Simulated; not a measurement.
**MgPd: strain energy, fitted**

MgPd, Pm-3m, a = 3.186 Å. The structure is a Materials Project entry; whether it is the stable form wasn't checked. The program: PBE, PAW, 420 eV, Γ-centred 14×14×14 mesh on 2 atoms, Gaussian smearing 0.10 eV; no spin polarisation. Series: strain along c alone, the other axes held, atoms fixed by symmetry; x is the strain in per cent. y is the free energy over the unstrained cell, V0 = 16.172 Å³/atom.

| x (%) | y (meV/atom) |
| --- | --- |
| -6.0 | ? |
| -4.0 | 8.96 |
| -2.0 | 2.19 |
| 0.0 | 0.00 |
| 2.0 | 1.75 |
| 4.0 | 6.71 |
| 6.0 | 14.87 |

Problem. Fit y = c2 x² + c3 x³ to the other rows, turn c2 into a modulus, and predict the missing energy.

Solution. Least squares on the rows shown. y = 0.49769 x² − 0.014655 x³. In eV per unit strain² c2 is 4.977; this is C33 with relaxed ions (E = ½ C33 V0 ε²): 2 × 4.977 × 160.2 / (16.172) = 99 GPa. With a term in x⁴ added, the coefficient of x² becomes 0.4703, 6 % less, which shows how far this figure hangs on the form. At x = -6.0 the fit asked for gives 21.08 meV/atom. The run gave 20.58 meV/atom, so the fit is 0.50 meV/atom too high, 2.4 % of the span of the series, against an rms of 0.17 meV/atom on the fitted rows. The row lies outside the fitted range. With a term in x⁴ added, a fit to the same known rows predicts 22.42 meV/atom, further off still.

Run times: 7 of the runs behind this (PBE single point; inputs of 2 atoms) needed 3.7 to 8.4 s of wall time each (median 8.1 s), on one thread (processor not recorded). The program was a development build.
